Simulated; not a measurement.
Input and command of a calculation (plane waves; scalar-relativistic PAW potentials unless the input names others):

```yaml
crystal:
  lattice:
    - [5.2581368882, 0.0, 0.0]
    - [0.0, 5.2581368882, 0.0]
    - [0.0, 0.0, 5.2581368882]
  atoms:
    - { symbol: Sr, position: [0.0, 0.5, 0.5] }
    - { symbol: Sr, position: [0.5, 0.5, 0.0] }
    - { symbol: Sr, position: [0.5, 0.0, 0.5] }
    - { symbol: Sb, position: [0.0, 0.0, 0.0] }
    - { symbol: "N", position: [0.5, 0.5, 0.5] }
basis:
  ecutwfc: 420
kpoints:
  mp_grid: { grid: [8, 8, 8] }
hamiltonian:
  xc: pbe
  pseudopotentials: { kind: nc }
scf:
  occupations: { method: gaussian, width: 0.01 }
  max_iter: 80
output:
  forces: true
  eigenvalues: true
  stress: true
magnetization:
  spin_polarized: true
  spin_orbit: true
```

```bash
dft run input.yaml --threads 1 --pin off --max-ram 2560MiB --backend cpu --events-out ev --progress --plain --runs-dir out
```

Problem. Will this input run?

Solution. The program refuses it, because of spin-orbit coupling on scalar files and without noncollinear: true (magnetization: not typed → {"spin_polarized": true, "spin_orbit": true}; hamiltonian.pseudopotentials: not typed → {"kind": "nc"}). Without those keys it is accepted.

Abridged log:
```
Error: 2 input errors — fix all and re-run
  1. inconsistent input (magnetization.spin_orbit, magnetization.noncollinear): true requires noncollinear: true — spin–orbit coupling acts on 2-spinor wavefunctions; set both flags
  2. inconsistent input (magnetization.spin_orbit, hamiltonian.pseudopotentials.kind): true requires a fully-relativistic hamiltonian.pseudopotentials.kind (nc_fr or paw_fr), or kind: all_electron without datasets and paw, which then solves Dirac's equation on LAPW. paw_fr resolves this project's PAW files (source: dft) by j as it reads them
```